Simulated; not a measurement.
**What strain does to BaAlSiH (P3m1)**

BaAlSiH (P3m1) from a database of computed structures, relaxed with r2SCAN. Space group P3m1 (No. 156), trigonal; conventional cell a = 4.319 Å, c = 5.253 Å, 21.22 Å³ an atom. Ba has 3 H at 2.59 Å and 6 Si at 3.47–3.78 Å; Al has 1 H at 1.73 Å and 3 Si at 2.53 Å; Si has 3 Al at 2.53 Å and 6 Ba at 3.47–3.78 Å; H has 1 Al at 1.73 Å and 3 Ba at 2.59 Å.

The axes x, y and z are those of this cell:
```
CELL_PARAMETERS angstrom
4.31893 0.00000 0.00000
-2.15947 3.74031 0.00000
0.00000 0.00000 5.25328
ATOMIC_POSITIONS crystal
Ba 0.00000 0.00000 0.00136
Al 0.66667 0.33333 0.46351
Si 0.33333 0.66667 0.54302
H 0.66667 0.33333 0.13501
```

Unstrained: The r2SCAN gap is indirect, 0.965 eV (k = (-0.039, 0.018, -1/2) to k = (0, -0.458, -0.146)), below the direct gap of 1.394 eV at k = (0, 0.417, 1/6). The HSE06 gap is indirect, 1.197 eV (k = (-0.039, 0.018, -1/2) to k = (0, -0.458, -0.146)), below the direct gap of 1.642 eV at k = (0, 0.417, 1/6). Meshes: r2SCAN 12×12×6, HSE06 6×6×4. Strains are changes of length per length. After each strain the atoms were relaxed again with r2SCAN within the symmetry that the strain leaves, so tilts or polar shifts that break it weren't tested; points keep the names that they have in the unstrained zone. Spin-unpolarised throughout; all numbers are computed.

Changes of the least gap in eV (an overlap counts as a negative gap):

| strain | volume change (%) | space group | r2SCAN | HSE06 | energy rise, r2SCAN (meV/atom) |
| --- | --- | --- | --- | --- | --- |
| isotropic +2.06 % on every length | +6.3 | P3m1 | -0.027 | -0.029 | 13.0 |
| uniaxial -3.97 % along x | -4.0 | Cm | -0.141 | – | 14.7 |

Isotropic +2.06 % on every length. HSE06: the gap goes from 1.197 to 1.168 eV (-0.029 eV); the edges go from (-0.039, 0.018, -1/2) → (0, -0.458, -0.146) to (-0.044, 0.023, -1/2) → M. Stress change with r2SCAN, compression positive: xx -3.35, yy -3.35, zz -2.21 GPa.

Uniaxial -3.97 % along x, other directions held. r2SCAN: the gap goes from 0.965 to 0.824 eV (-0.141 eV); the edges go from (-0.039, 0.018, -1/2) → (0, -0.458, -0.146) to A → (0.458, -0.003, -0.159). Stress change with r2SCAN, compression positive: xx +5.83, yy +1.43, zz +1.16, yz +0.74 GPa.

The runs are scalar-relativistic, without spin-orbit coupling.

Where an edge lies off the special points, it is a point of the mesh or the k point where a search put PBE's edge or least direct gap, reused for the other functionals, whose own edges may lie a little apart.

Coordinates of k points refer to the reciprocal vectors of the primitive cell of the runs.

The meshes of the hybrids are coarse, so their gaps aren't converged to the digits shown.

Time and hardware: 9 timed runs behind this (inputs of 4 atoms) needed 13 s to 2.6 min of wall time each (median 31 s), on 2 to 4 threads of Arm Neoverse N1 or Arm Neoverse V1. Among them: PBE band structure, 13 s on 2 threads; PBE relaxation, 16 s on 2 threads; r2SCAN single point (3 runs), 20 to 45 s each on 2 to 4 threads; r2SCAN relaxation, 31 s on 2 threads; HSE06 single point (2 runs), 2.5 to 2.6 min each on 2 to 4 threads. Launch command of the longest: `dft run input.yaml --threads 2 --pin off --max-ram 2211MiB --backend cpu --events-out ev --progress --plain --runs-dir out`. This isn't a like-for-like benchmark. The hosts were shared, so the times are rough. The program was a development build.
